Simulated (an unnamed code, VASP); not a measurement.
# GaP: VASP beside the unnamed code

One calculation is typed for both programs; each brings its own data sets. How far apart do they land? The cell is taken from a series of runs on this material, whose earlier steps may have relaxed, scaled, displaced or heated it; both programs get it as it stands.

Calculated with the unnamed code; plane waves, with VASP 6.6.1 beside it; PBEsol.

## Step 1: The starting structure

It takes space group F-43m (No. 216, cubic). Conventional cell: a = 5.451 Å, b = 5.451 Å, c = 5.451 Å, α = 90.00°, β = 90.00°, γ = 90.00°. Nearest to Ga lie 4 P at 2.36 Å. Nearest to P lie 4 Ga at 2.36 Å. Farther neighbours are not listed.

Coordinates:

```
Ga P
1.0
     0.00000    2.72525    2.72525
     2.72525    0.00000    2.72525
     2.72525    2.72525    0.00000
Ga P
1 1
Direct
  0.00000 0.00000 0.00000
  0.75000 0.75000 0.75000
```

## Step 2: VASP: dielectric response, PBEsol

The response to a field tests empty states and converges slowly with the mesh.

Lines of VASP's logs that name or quote its potential files are left out.

The input, INCAR:

```
SYSTEM = GaP
PREC = Accurate
ENCUT = 400
EDIFF = 1E-08
NELM = 120
ISMEAR = 0
SIGMA = 0.01
LREAL = .FALSE.
ALGO = Normal
GGA = PS
NBANDS = 15
LORBIT = 11
LWAVE = .FALSE.
LCHARG = .FALSE.
ISIF = 2
LEPSILON = .TRUE.
LASPH = .TRUE.
GGA_COMPAT = .FALSE.
EFERMI = MIDGAP
KPAR = 2
```

The input, POSCAR:

```
GaP
1.0
    0.0000000000      2.7252500000      2.7252500000
    2.7252500000      0.0000000000      2.7252500000
    2.7252500000      2.7252500000      0.0000000000
Ga P
1 1
Direct
    0.0000000000      0.0000000000      0.0000000000
    0.7500000000      0.7500000000      0.7500000000
```

The input, KPOINTS:

```
Automatic mesh
0
Gamma
10 10 10
0 0 0
```

The projector-augmented-wave data sets are Ga_d and P (PBE family, release 64).

Command:

```console
> mpirun -np 2 vasp_std
```

Numbers of over 12 decimals in the logs are rounded to 6 here.

Output:

```text
[banner, memory and clock lines left out]
running    2 mpi-ranks, on    1 nodes
 distrk:  each k-point on    1 cores,    2 groups
 distr:  one band on    1 cores,    1 groups

 POSCAR found type information on POSCAR GaP
 POSCAR found :  2 types and       2 ions
|                                                                             |
|               ----> ADVICE to this user running VASP <----                  |
|                                                                             |
|     You enforced a specific xc type in the INCAR file but a different       |
|     [... a line on the potential file left out ...]
|     I HOPE YOU KNOW WHAT YOU ARE DOING!                                     |
|                                                                             |

 LDA part: xc-table for (Slater+PW92), standard interpolation
 POSCAR, INCAR and KPOINTS ok, starting setup
 FFT: planning ... GRIDC
 FFT: planning ... GRID_SOFT
 FFT: planning ... GRID
 WAVECAR not read
 entering main loop
       N       E                     dE             d eps       ncg     rms          rms(c)
DAV:   1     0.709751808050E+02    0.70975E+02   -0.80201E+03  1474   0.149E+03
DAV:   2    -0.482758924797E+01   -0.75803E+02   -0.72454E+02  1578   0.280E+02
DAV:   3    -0.101213737816E+02   -0.52938E+01   -0.52779E+01  1753   0.632E+01
DAV:   4    -0.102036521728E+02   -0.82278E-01   -0.82259E-01  1791   0.850E+00
DAV:   5    -0.102052882628E+02   -0.16361E-02   -0.16360E-02  1834   0.101E+00    0.411E+00
DAV:   6    -0.996193700914E+01    0.24335E+00   -0.37168E-01  2192   0.120E+01    0.261E+00
DAV:   7    -0.992417472873E+01    0.37762E-01   -0.82787E-02  1896   0.229E+00    0.982E-01
DAV:   8    -0.992141480682E+01    0.27599E-02   -0.12329E-02  1760   0.135E+00    0.170E-01
DAV:   9    -0.992157127908E+01   -0.15647E-03   -0.10366E-03  2107   0.448E-01    0.645E-02
DAV:  10    -0.992159349541E+01   -0.22216E-04   -0.56071E-05  2129   0.792E-02    0.265E-02
DAV:  11    -0.992161987613E+01   -0.26381E-04   -0.26951E-05  1641   0.530E-02    0.518E-03
DAV:  12    -0.992161985260E+01    0.23525E-07   -0.10332E-06  1721   0.119E-02    0.361E-03
DAV:  13    -0.992161997081E+01   -0.11820E-06   -0.27949E-07  1788   0.425E-03    0.120E-03
DAV:  14    -0.992161995923E+01    0.11578E-07   -0.43519E-09  1370   0.805E-04    0.778E-04
DAV:  15    -0.992161994694E+01    0.12286E-07   -0.18370E-09  1069   0.311E-04    0.224E-05
DAV:  16    -0.992161994651E+01    0.43383E-09   -0.34556E-10   915   0.249E-04
   1 F= -.99216199E+01 E0= -.99216199E+01  d E =0.000000E+00
 Linear response reoptimize wavefunctions to high precision
DAV:   1    -0.992161994669E+01   -0.17735E-09   -0.97383E-11  1013   0.137E-04
DAV:   2    -0.992161994673E+01   -0.45475E-10   -0.29257E-11   810   0.534E-05
 Linear response G [H, r] |phi>, progress :
  Direction:   1
       N       E                     dE             d eps       ncg     rms
RMM:   1    -0.406840282252E+02   -0.40684E+02    0.16378E+02  1636   0.232E+02
RMM:   2    -0.496412002329E+02   -0.89572E+01   -0.21210E+01  2957   0.346E+01
RMM:   3    -0.502415030281E+02   -0.60030E+00    0.15176E+00  2905   0.833E+00
RMM:   4    -0.507554402354E+02   -0.51394E+00   -0.14099E+00  3041   0.228E+00
RMM:   5    -0.506077037829E+02    0.14774E+00    0.20286E-01  3043   0.584E-01
RMM:   6    -0.506295702393E+02   -0.21866E-01   -0.61981E-03  3113   0.194E-01
RMM:   7    -0.506276409701E+02    0.19293E-02    0.14052E-02  3120   0.695E-02
RMM:   8    -0.506302883051E+02   -0.26473E-02   -0.12268E-02  3152   0.279E-02
RMM:   9    -0.506294103058E+02    0.87800E-03   -0.34632E-03  3129   0.125E-02
RMM:  10    -0.506292006329E+02    0.20967E-03   -0.13605E-03  3068   0.651E-03
RMM:  11    -0.506290916822E+02    0.10895E-03   -0.26971E-04  2737   0.398E-03
RMM:  12    -0.506290738059E+02    0.17876E-04   -0.90753E-05  2344   0.288E-03
RMM:  13    -0.506290646532E+02    0.91527E-05    0.82520E-07  1959   0.241E-03
RMM:  14    -0.506290655090E+02   -0.85576E-06   -0.77742E-06  1687   0.215E-03
RMM:  15    -0.506290672483E+02   -0.17393E-05   -0.25154E-05  1552   0.205E-03
RMM:  16    -0.506290674650E+02   -0.21674E-06   -0.27396E-05  1496   0.197E-03
RMM:  17    -0.506290657278E+02    0.17372E-05   -0.99704E-06  1445   0.199E-03
 Linear response G [H, r] |phi>, progress :
  Direction:   2
       N       E                     dE             d eps       ncg     rms
RMM:   1    -0.398237335980E+02   -0.39824E+02    0.13715E+02  1654   0.232E+02
RMM:   2    -0.509755456924E+02   -0.11152E+02   -0.15016E+01  2938   0.336E+01
RMM:   3    -0.520870994994E+02   -0.11116E+01    0.16757E+00  2868   0.822E+00
RMM:   4    -0.525980360292E+02   -0.51094E+00   -0.14083E+00  3030   0.230E+00
RMM:   5    -0.524512108430E+02    0.14683E+00    0.20203E-01  3036   0.575E-01
[...]
RMM:  17    -0.524725438420E+02   -0.47105E-07   -0.12189E-05  1397   0.140E-03
RMM:  18    -0.524725441820E+02   -0.34002E-06   -0.15678E-05  1328   0.145E-03
 Linear response G [H, r] |phi>, progress :
  Direction:   3
       N       E                     dE             d eps       ncg     rms
RMM:   1    -0.352939432356E+02   -0.35294E+02    0.20883E+02  1625   0.224E+02
RMM:   2    -0.358306230130E+02   -0.53668E+00   -0.23763E+01  2836   0.318E+01
[...]
RMM:   4    -0.151563805291E+01   -0.26910E-03   -0.60793E-04  2980   0.129E-01
RMM:   5    -0.151564526405E+01   -0.72111E-05   -0.47542E-05  3015   0.398E-02
RMM:   6    -0.151564563947E+01   -0.37543E-06   -0.48576E-06  3016   0.128E-02
RMM:   7    -0.151564601332E+01   -0.37385E-06   -0.15582E-06  3033   0.431E-03
RMM:   8    -0.151564590999E+01    0.10333E-06    0.11350E-07  2943   0.150E-03
RMM:   9    -0.151564594246E+01   -0.32463E-07   -0.11390E-07  2712   0.514E-04
RMM:  10    -0.151564592915E+01    0.13311E-07    0.28970E-08  2362   0.189E-04
RMM:  11    -0.151564593310E+01   -0.39539E-08   -0.92149E-09  1704   0.787E-05
 change of polarisation eV/A/(eV/A) component  2 :     1.681     3.031    -0.444
 dielectric tensor                  component  2 :     7.514    14.550    -1.986
 Linear response to external field (no local field effect), progress :
  Direction:   3
       N       E                     dE             d eps       ncg     rms          rms(c)
RMM:   1    -0.129544405402E+00   -0.12954E+00    0.20093E+00  1550   0.633E+00
RMM:   2    -0.591038270247E+00   -0.46149E+00   -0.62153E-02  2806   0.150E+00
RMM:   3    -0.593521110553E+00   -0.24828E-02   -0.12451E-02  2937   0.454E-01
RMM:   4    -0.593655785143E+00   -0.13467E-03   -0.41523E-04  2991   0.114E-01
RMM:   5    -0.593658621821E+00   -0.28367E-05   -0.21984E-05  2978   0.328E-02
RMM:   6    -0.593659613532E+00   -0.99171E-06   -0.45422E-06  2976   0.106E-02
RMM:   7    -0.593659506967E+00    0.10656E-06    0.24077E-07  2920   0.367E-03
RMM:   8    -0.593659589933E+00   -0.82966E-07   -0.25506E-07  2847   0.135E-03
RMM:   9    -0.593659564959E+00    0.24974E-07    0.49151E-08  2506   0.493E-04
RMM:  10    -0.593659573035E+00   -0.80759E-08   -0.25103E-08  2132   0.205E-04
 change of polarisation eV/A/(eV/A) component  3 :     0.339    -0.444     1.187
 dielectric tensor                  component  3 :     1.515    -1.986     6.307
 Linear response to external field, progress :
  Direction:   1
       N       E                     dE             d eps       ncg     rms          rms(c)
RMM:   1    -0.143033345797E+00   -0.14303E+00    0.50711E+00  5605   0.813E+00
RMM:   2    -0.118472968889E+01   -0.10417E+01   -0.73574E-02 10205   0.175E+00    0.147E+00
RMM:   3    -0.114529871244E+01    0.39431E-01   -0.30664E-02 10344   0.994E-01    0.862E-01
RMM:   4    -0.117777228137E+01   -0.32474E-01   -0.27588E-02 10397   0.937E-01    0.176E-01
RMM:   5    -0.118925009280E+01   -0.11478E-01   -0.17673E-03 10647   0.276E-01    0.339E-02
RMM:   6    -0.119356218031E+01   -0.43121E-02   -0.17426E-04 10639   0.902E-02    0.252E-02
RMM:   7    -0.119379610768E+01   -0.23393E-03   -0.41906E-05 10514   0.333E-02    0.196E-03
RMM:   8    -0.119401998723E+01   -0.22388E-03   -0.16855E-07 11024   0.107E-02    0.145E-03
RMM:   9    -0.119398445749E+01    0.35530E-04    0.13666E-06 10740   0.416E-03    0.490E-04
RMM:  10    -0.119398923262E+01   -0.47751E-05    0.29271E-07 10662   0.157E-03    0.197E-04
RMM:  11    -0.119398162891E+01    0.76037E-05    0.77639E-08 10727   0.698E-04    0.706E-05
RMM:  12    -0.119398037708E+01    0.12518E-05   -0.19779E-09  8537   0.264E-04    0.379E-05
RMM:  13    -0.119397978847E+01    0.58861E-06   -0.48353E-08  4901   0.112E-04    0.604E-06
 change of polarisation eV/A/(eV/A) component  1 :     2.235     0.694     0.368
 dielectric tensor                  component  1 :    10.990     3.104     1.645
 Linear response to external field, progress :
  Direction:   2
       N       E                     dE             d eps       ncg     rms          rms(c)
RMM:   1    -0.142964740776E+00   -0.14296E+00    0.50718E+00  5605   0.813E+00
RMM:   2    -0.118477288754E+01   -0.10418E+01   -0.74260E-02 10206   0.175E+00    0.147E+00
RMM:   3    -0.114529292826E+01    0.39480E-01   -0.30561E-02 10347   0.993E-01    0.862E-01
RMM:   4    -0.117779262652E+01   -0.32500E-01   -0.27712E-02 10400   0.938E-01    0.176E-01
RMM:   5    -0.118923338289E+01   -0.11441E-01   -0.16577E-03 10656   0.277E-01    0.339E-02
RMM:   6    -0.119357100573E+01   -0.43376E-02   -0.20151E-04 10633   0.904E-02    0.253E-02
RMM:   7    -0.119379531752E+01   -0.22431E-03   -0.26981E-05 10513   0.335E-02    0.194E-03
RMM:   8    -0.119402210488E+01   -0.22679E-03   -0.54238E-06 11031   0.107E-02    0.145E-03
RMM:   9    -0.119398587424E+01    0.36231E-04    0.11020E-06 10735   0.420E-03    0.490E-04
RMM:  10    -0.119399051872E+01   -0.46445E-05    0.31719E-08 10653   0.158E-03    0.197E-04
RMM:  11    -0.119398300173E+01    0.75170E-05    0.16822E-07 10764   0.706E-04    0.727E-05
RMM:  12    -0.119398164197E+01    0.13598E-05    0.16082E-08  8592   0.267E-04    0.385E-05
RMM:  13    -0.119398109081E+01    0.55116E-06   -0.51696E-08  4879   0.113E-04    0.395E-06
 change of polarisation eV/A/(eV/A) component  2 :     0.640     2.235     0.358
 dielectric tensor                  component  2 :     2.859    10.990     1.602
 Linear response to external field, progress :
  Direction:   3
       N       E                     dE             d eps       ncg     rms          rms(c)
RMM:   1    -0.142628961441E+00   -0.14263E+00    0.50752E+00  5604   0.813E+00
RMM:   2    -0.118472977665E+01   -0.10421E+01   -0.73701E-02 10201   0.175E+00    0.147E+00
RMM:   3    -0.114529300517E+01    0.39437E-01   -0.30566E-02 10347   0.994E-01    0.862E-01
RMM:   4    -0.117777815139E+01   -0.32485E-01   -0.27604E-02 10395   0.937E-01    0.176E-01
RMM:   5    -0.118923804545E+01   -0.11460E-01   -0.16290E-03 10648   0.276E-01    0.339E-02
RMM:   6    -0.119356616733E+01   -0.43281E-02   -0.19383E-04 10635   0.901E-02    0.252E-02
RMM:   7    -0.119379605065E+01   -0.22988E-03   -0.27319E-05 10507   0.333E-02    0.195E-03
RMM:   8    -0.119402199014E+01   -0.22594E-03   -0.50492E-06 11023   0.107E-02    0.145E-03
RMM:   9    -0.119398589759E+01    0.36093E-04    0.13708E-06 10743   0.417E-03    0.491E-04
RMM:  10    -0.119399058901E+01   -0.46914E-05    0.11431E-07 10647   0.157E-03    0.198E-04
RMM:  11    -0.119398296953E+01    0.76195E-05    0.22901E-07 10738   0.699E-04    0.709E-05
RMM:  12    -0.119398171024E+01    0.12593E-05    0.30455E-08  8546   0.265E-04    0.380E-05
RMM:  13    -0.119398113119E+01    0.57905E-06   -0.56103E-08  4875   0.112E-04    0.550E-06
 change of polarisation eV/A/(eV/A) component  3 :     0.526     0.536     2.235
 dielectric tensor                  component  3 :     2.352     2.397    10.990
 Born effective charges drift removed
```

Parts of OUTCAR (step 2):

```text
ion  position               nearest neighbor table
   1  0.000  0.000  0.000-   2 2.36   2 2.36   2 2.36   2 2.36
   2  0.750  0.750  0.750-   1 2.36   1 2.36   1 2.36   1 2.36

  LATTYP: Found a face centered cubic cell.
 ALAT       =     5.4505000000

 Subroutine GETGRP returns: Found 24 space group operations
 (whereof 24 operations were pure point group operations)

The static configuration has the point symmetry T_d .

 Found     47 irreducible k-points:

   k-points           NKPTS =     47   k-points in BZ     NKDIM =     47   number of bands    NBANDS=     15

   dimension x,y,z NGX =    28 NGY =   28 NGZ =   28
   dimension x,y,z NGXF=    56 NGYF=   56 NGZF=   56

   ENCUT  =  400.0 eV  29.40 Ry    5.42 a.u.   6.29  6.29  6.29*2*pi/ulx,y,z

   NELECT =      18.0000    total number of electrons

 k-points in reciprocal lattice and weights: Automatic mesh
   0.00000000  0.00000000  0.00000000       0.001
   0.10000000  0.00000000  0.00000000       0.008
   0.20000000  0.00000000  0.00000000       0.008
   0.30000000  0.00000000  0.00000000       0.008
   0.40000000  0.00000000  0.00000000       0.008
   0.50000000  0.00000000  0.00000000       0.004
   0.10000000  0.10000000  0.00000000       0.006
   0.20000000  0.10000000  0.00000000       0.024
   0.30000000  0.10000000  0.00000000       0.024
[...]
-0.30000000  0.40000000  0.20000000       0.024
  -0.30000000  0.50000000  0.20000000       0.012

 average (electrostatic) potential at core
       1 -65.1938       2 -83.3998

  Total       -0.2061404     -0.2061404     -0.2061404      0.0000000      0.0000000      0.0000000
  in kB       -8.1587708     -8.1587708     -8.1587708      0.0000000      0.0000000      0.0000000
  external PRESSURE =      -8.1587708 kB  Pullay stress =       0.0000000 kB

  energy-cutoff  :      400.00
  volume of cell :       40.48
      direct lattice vectors                 reciprocal lattice vectors
     0.000000000  2.725250000  2.725250000    -0.183469406  0.183469406  0.183469406
     2.725250000  0.000000000  2.725250000     0.183469406 -0.183469406  0.183469406
     2.725250000  2.725250000  0.000000000     0.183469406  0.183469406 -0.183469406

 POSITION                                       TOTAL-FORCE (eV/Angst)
 -----------------------------------------------------------------------------------
      0.00000      0.00000      0.00000         0.000000      0.000000      0.000000
      4.08788      4.08788      4.08788        -0.000000     -0.000000     -0.000000
 -----------------------------------------------------------------------------------
    total drift:                               -0.000001     -0.000001     -0.000001

 MACROSCOPIC STATIC DIELECTRIC TENSOR (including local field effects in DFT)
 ------------------------------------------------------
          10.989630     0.000000    -0.000000
           0.000000    10.989630     0.000000
          -0.000000     0.000000    10.989630
 ------------------------------------------------------

 PIEZOELECTRIC TENSOR (including local field effects)  for field in x, y, z        (C/m^2)
          XX          YY          ZZ          XY          YZ          ZX
  --------------------------------------------------------------------------------
  x     0.00000     0.00000    -0.00000     0.00000     0.79579     0.00000
  y    -0.00000    -0.00000     0.00000     0.00000     0.00000     0.79579
  z     0.00000    -0.00000     0.00000     0.79579     0.00000     0.00000

 BORN EFFECTIVE CHARGES (including local field effects) (in |e|, cummulative output)
 ---------------------------------------------------------------------------------
 ion    1
    1     2.15771     0.00000     0.00000
    2    -0.00000     2.15771    -0.00000
    3    -0.00000    -0.00000     2.15771
 ion    2
    1    -2.15771     0.00000    -0.00000
    2     0.00000    -2.15771     0.00000
    3     0.00000     0.00000    -2.15771
```

The dielectric response converges more slowly with the mesh than energies do, so tensor and charges may still move on a finer one.

[end of part 1 of 2]

[Lines on the potential files, build, host, timing and source positions are cut from VASP's logs without a mark.]

[Logs are printed without paths, hosts, clocks, repeated set-up lines and the standing remarks that a program may print on its own settings, such as how far it seeks lower states.]

[Hosts, paths, dates, database ids (printed as entryN), source tags and the programs' standing remarks are cut or masked in the printed files.]

[VASP runs that did not converge can be left out without a line of their own.]
